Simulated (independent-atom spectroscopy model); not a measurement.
## BaZnO₂: calculated X-ray and electron spectroscopy data

Density 5.731 g/cm³ (from a cell in the Crystallography Open Database); formula mass 235 g/mol; mass fractions Ba 58.5 %, Zn 27.9 %, O 13.6 %.

**X-ray fluorescence.** Simulated primary fluorescence of a thick homogeneous sample (Sherman equation, xraylib cascade cross sections); no secondary enhancement or detector response. Only a fixed set of main lines is modelled (Kα, Kβ; from Sc Lℓ, Lη, Lα, Lβ1-4,6,15, Lγ1-3; from Gd Mα and Mβ, which are rough), and Siegbahn partners within 80 eV are merged at their weighted mean. Lines under 1 keV or 0.3 % are left out.

Conditions: 12 keV photons, incidence 45°, take-off 45° from the surface.

| energy (keV) | assignment | relative intensity | depth (μm) |
| --- | --- | --- | --- |
| 3.954 | Ba Lℓ | 0.35 | 2.5 |
| 4.465 | Ba Lα1,2 | 11.6 | 3.2 |
| 4.827 | Ba Lβ1 | 7.6 | 3.7 |
| 4.897 | Ba Lβ3,4 | 3.5 | 3.8 |
| 5.157 | Ba Lβ2,15 | 2.4 | 4.1 |
| 5.531 | Ba Lγ1 | 0.87 | 2.6 |
| 5.804 | Ba Lγ2,3 | 0.49 | 2.3 |
| 8.631 | Zn Kα1,2 | 100.0 | 4.4 |
| 9.572 | Zn Kβ1,3 | 16.0 | 5.1 |

The depth is the 1/e sampling depth of each line in this geometry.

**Photoelectron survey.** Peak areas are calculated for a homogeneous solid (computed cross sections, dipole angular factors, TPP-2M paths, tabulated binding energies of the elements, no chemical shifts). The TPP-2M gap parameter is set to 0, which shortens the paths if the solid is an insulator. Listed are full shells bound by more than 14 eV, with kinetic energy above 150 eV and area above 1 % of the strongest (a doublet is listed only if both partners pass the cuts on binding and kinetic energy, and then whole if its stronger partner passes 1 %); Auger lines and the 2s levels of N, O and F are left out, and shallow levels are bands in real solids.

Conditions: photon energy 1486.7 eV, 54.7° between source and analyser.

```
binding energy (eV)  assignment  relative intensity
               14.8    Ba 5p3/2                 2.7
               17.0    Ba 5p1/2                 1.4
               30.3       Ba 5s                 1.4
               88.6    Zn 3p3/2                12.3
               89.9    Ba 4d5/2                22.7
               91.4    Zn 3p1/2                 6.4
               92.6    Ba 4d3/2                15.7
              139.8       Zn 3s                 6.7
              178.6    Ba 4p3/2                17.0
              192.0    Ba 4p1/2                 8.3
              253.5       Ba 4s                 6.8
              532.0        O 1s                28.7
              780.5    Ba 3d5/2               100.0
              795.7    Ba 3d3/2                68.1
             1021.8    Zn 2p3/2                55.5
             1044.9    Zn 2p1/2                27.7
             1063.0    Ba 3p3/2                33.0
             1137.0    Ba 3p1/2                13.4
             1196.2       Zn 2s                12.8
             1293.0       Ba 3s                 6.8
```

**Electron-excited X-ray lines.** Line intensities are computed for a thin foil, without absorption or detector efficiency. Only a fixed set of main lines is modelled (Kα, Kβ; from Sc Lℓ, Lη, Lα, Lβ1-4,6,15, Lγ1-3; from Gd Mα and Mβ, which are rough), and Siegbahn partners within 80 eV are merged at their weighted mean. Lines under 0.5 % are left out.

Conditions: 200 keV beam, spectrum up to 10 keV.

```
energy (keV)  assignment  relative intensity
       0.525     O Kα1,2               100.0
       0.884       Zn Lℓ                 5.4
       0.907       Zn Lη                 1.9
       1.012    Zn Lα1,2                95.6
       1.035      Zn Lβ1                37.2
       1.107    Zn Lβ3,4                 5.0
       3.954       Ba Lℓ                 3.5
       4.331       Ba Lη                 1.1
       4.465    Ba Lα1,2                90.0
       4.827      Ba Lβ1                40.1
       4.897    Ba Lβ3,4                15.8
       4.994      Ba Lβ6                0.78
       5.157   Ba Lβ2,15                14.2
       5.531      Ba Lγ1                 6.5
       5.804    Ba Lγ2,3                 3.6
       8.631    Zn Kα1,2                89.6
       9.572    Zn Kβ1,3                12.3
```
